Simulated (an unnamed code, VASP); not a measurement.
## Two plane-wave programs on TlCl

```
CELL_PARAMETERS angstrom
0.00000 3.21955 3.21955
3.21955 0.00000 3.21955
3.21955 3.21955 0.00000
ATOMIC_POSITIONS crystal
Tl 0.00000 0.00000 0.00000
Cl 0.50000 0.50000 0.50000
```

The cell comes from a database or a generator and needn't be the stable form of this composition.

Alike in both runs: task relaxation of cell and atoms; functional PBE; k mesh 8 × 8 × 8; occupations gaussian, width 0.02 eV; no spin polarisation.

|  | VASP | unnamed code |
| --- | --- | --- |
| version | VASP 6.6.1 | unnamed code |
| potentials or method | VASP PAW PBE potentials, release 64 (Tl_d, Cl) | scalar-relativistic, plane waves, PAW |
| plane-wave cutoff (eV) | 600 | 420 |
| valence electrons in the cell | 20 | 20 |

The unnamed code gave:

* gap on the k mesh at the Fermi level, each at its own relaxed structure (eV): 2.55
* relaxed volume (Å³/atom): 34.79
* relaxed cell length with the largest relative difference (Å): 4.617
* energy change over the relaxation (meV/atom): -4

Which values does VASP return?

gap on the k mesh at the Fermi level, each at its own relaxed structure (eV): 2.56; relaxed volume (Å³/atom): 34.78; relaxed cell length with the largest relative difference (Å): 4.616; energy change over the relaxation (meV/atom): -4.

Caveats: spin-orbit coupling is left out, which as a rule narrows the gap of such compounds by several tenths of an eV. A k mesh can miss the band edges.
